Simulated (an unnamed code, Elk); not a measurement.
# Where the states of AgI lie

```cif
data_structure
_symmetry_space_group_name_H-M 'P 1'
_symmetry_Int_Tables_number 1
_cell_length_a 4.5800
_cell_length_b 4.5800
_cell_length_c 7.5100
_cell_angle_alpha 90.000
_cell_angle_beta 90.000
_cell_angle_gamma 120.000
_cell_volume 136.43
loop_
_atom_site_label
_atom_site_type_symbol
_atom_site_fract_x
_atom_site_fract_y
_atom_site_fract_z
_atom_site_occupancy
Ag1 Ag 0.33333 0.66667 0.00000 1
Ag2 Ag 0.66667 0.33333 0.50000 1
I1 I 0.33333 0.66667 0.37500 1
I2 I 0.66667 0.33333 0.87500 1
```

The runs use the primitive cell with vectors (4.580, 0.000, 0.000), (-2.290, 3.966, 0.000), (0.000, 0.000, 7.510) Å, to which the k mesh refers.

Conventional cell: a = 4.580 Å, b = 4.580 Å, c = 7.510 Å, α = 90.00°, β = 90.00°, γ = 120.00°. Ag (atom 1) is surrounded by 4 I at 2.81 to 2.82 Å. Around I (atom 3) lie 4 Ag at 2.81 to 2.82 Å.

The cell is COD entry 1011050, as deposited and not checked against the literature; nothing was relaxed. It is an old determination, and later ones may differ.

Spin–orbit coupling is left out, though it moves levels of the heavy atoms by tenths of an eV or more.

These are results of DFT, PBE, all-electron APW+lo, Dirac cores, scalar-relativistic bands (Elk 11.2.3 with local patches), not measurements.

Settings: a Γ-centred 6×6×3 k mesh, Fermi–Dirac smearing of 0.0136 eV, R·Kmax = 8 on the mean sphere radius, lmax = 10, no spin polarisation; the unnamed code's LAPW agrees with Elk's plain run of this crystal within 0.15 eV in the gap (where the two part, Elk's levels and gaps are left out).

States per eV and cell, averaged over 0.4 eV, from -4.9 to 5.7 eV, with energies (bin centres) from the valence-band top; empty bins are left out. The partial columns, the largest 4 alone, are parts inside the muffin-tin spheres by angular momentum, or the part between the spheres (interstitial), summed over atoms of an element.

| E (eV) | total | Ag d | interstitial | I p | Ag s |
| --- | --- | --- | --- | --- | --- |
| -4.8 | 0.21 | 0.06 | 0.08 | 0.05 | 0.01 |
| -4.4 | 9.95 | 4.01 | 3.09 | 2.40 | 0.36 |
| -4.0 | 17.09 | 8.21 | 4.49 | 3.83 | 0.36 |
| -3.6 | 3.88 | 1.93 | 0.96 | 0.86 | 0.07 |
| -3.2 | 11.66 | 10.36 | 1.15 | 0.05 | 0.03 |
| -2.8 | 12.29 | 10.56 | 1.29 | 0.22 | 0.10 |
| -2.5 | 4.59 | 3.17 | 0.77 | 0.41 | 0.13 |
| -2.1 | 3.38 | 1.65 | 0.87 | 0.67 | 0.08 |
| -1.7 | 4.75 | 1.89 | 1.36 | 1.25 | 0.07 |
| -1.3 | 5.37 | 1.96 | 1.52 | 1.66 | 0.05 |
| -0.9 | 6.00 | 2.09 | 1.62 | 2.07 | 0.02 |
| -0.5 | 3.08 | 1.06 | 0.78 | 1.15 | 0.01 |
| -0.1 | 0.74 | 0.26 | 0.17 | 0.30 | 0.00 |
| 0.2 | 0.02 | 0.01 | 0.00 | 0.01 | 0.00 |
| 1.8 | 0.03 | 0.00 | 0.02 | 0.00 | 0.01 |
| 2.2 | 0.14 | 0.00 | 0.07 | 0.02 | 0.03 |
| 2.6 | 0.41 | 0.00 | 0.22 | 0.05 | 0.08 |
| 2.9 | 1.32 | 0.02 | 0.71 | 0.15 | 0.27 |
| 3.3 | 2.75 | 0.04 | 1.50 | 0.29 | 0.57 |
| 3.7 | 3.27 | 0.07 | 1.74 | 0.38 | 0.71 |
| 4.1 | 2.21 | 0.05 | 1.14 | 0.29 | 0.50 |
| 4.5 | 0.46 | 0.02 | 0.27 | 0.06 | 0.07 |
| 4.9 | 3.23 | 0.14 | 2.19 | 0.26 | 0.15 |
| 5.3 | 4.21 | 0.15 | 2.79 | 0.37 | 0.22 |
| 5.6 | 2.41 | 0.07 | 1.58 | 0.23 | 0.11 |

Q: Where is the centre of the filled Ag d states between -15 eV and the top of the filled states?

A: -3.01 eV from the valence-band top.

Wall-clock times with 4 atoms in the input: unnamed code, 4.2 min on one thread of Arm Neoverse V1. The times give a sense of scale. Some hosts were shared, and the unnamed code was a development build.
